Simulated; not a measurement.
# Defects and dopants in ZnSe

Calculated with a plane-wave PAW code (scalar-relativistic, PAW set soft_2), not measured. The host crystal, relaxed (Kohn–Sham gap 1.24 eV):

```
Zn Se
1.0
     0.00000    2.81662    2.81662
     2.81662    0.00000    2.81662
     2.81662    2.81662    0.00000
Zn Se
1 1
Direct
  0.00000 0.00000 0.00000
  0.75000 0.75000 0.75000
```

Atoms are relaxed in small periodic supercells at the host's cell. Formation energies are those of the neutral defect, with atoms from and to the elements' standard states and no corrections; they are left out where an element with a U changes, an open 4f shell is known to end too high at times, atoms moved far or the cell holds a carrier in a band. Distances are those to the atoms of the nearest element, out to 1.25 times the shortest (mean and range); atoms of other elements can lie among them. They are left out where the atom moved off its site or the cell is too small to hold the shell. Moments under 0.05 μB aren't shown.

| defect | method | host atoms | formation energy (eV) | moment on the added atom (μB) | nearest element, host → defect (Å) | notes |
| --- | --- | --- | --- | --- | --- | --- |
| Be on a Zn site | PBEsol | 32 | -0.09 | – | 4 Se: 2.44 → 2.27 | – |
| B on a Zn site | PBEsol | 32 | – | 0.05 | 4 Se: 2.44 → 2.17 | a b |
| O on a Se site | PBEsol | 32 | -0.57 | – | 4 Zn: 2.44 → 2.07 | – |
| F on a Se site | PBEsol | 32 | – | – | 4 Zn: 2.44 → 2.26 | b |
| Na on a Zn site | PBEsol | 32 | – | – | 4 Se: 2.44 → 2.67 | b |
| Al on a Zn site | PBEsol | 32 | – | – | 4 Se: 2.44 → 2.44 | b |
| S on a Se site | PBEsol | 32 | ? | – | ? | – |
| K on a Zn site | PBEsol | 32 | – | – | 4 Se: 2.44 → 2.89 | b |
| Ca on a Zn site | PBEsol | 32 | -1.46 | – | 4 Se: 2.44 → 2.72 | – |

Notes: a, a small atom held on a large site by symmetry is probably on a saddle, so no energy is given; b, the neutral cell holds a carrier in a band of the host.

Question: Fill in the withheld row.

Answer: formation energy (eV): -0.24; nearest element, host → defect (Å): 4 Zn: 2.44 → 2.35.

Among the PBEsol rows the formation energy rises in the order Ca on a Zn site (-1.46), O on a Se site (-0.57), S on a Se site (-0.24), Be on a Zn site (-0.09).

Caveats: atoms kept the symmetry of the start, so a distorted state could lie lower; small cells.

Timing: 29 of the runs behind this needed 1.2 s to 2.6 min of wall time each (median 15 s), on 8 threads of Arm Neoverse V1. Of these: PBEsol cell relaxation (4 runs, 2 atoms), 2 to 2.8 s each; PBEsol phonon run (3 runs), 7.8 to 8.9 s each; PBEsol single point (4 runs, 32 atoms), 8.7 to 15 s each; PBEsol relaxation (14 runs, 32 atoms), 38 s to 2.6 min each. Launch command: `dft run input.yaml --threads 8 --pin off --max-ram 16384MiB --backend cpu --events-out ev --progress --plain --runs-dir out`. Each time covers all that its run computed. The machines were shared, so the times are rough. The program was a development build.
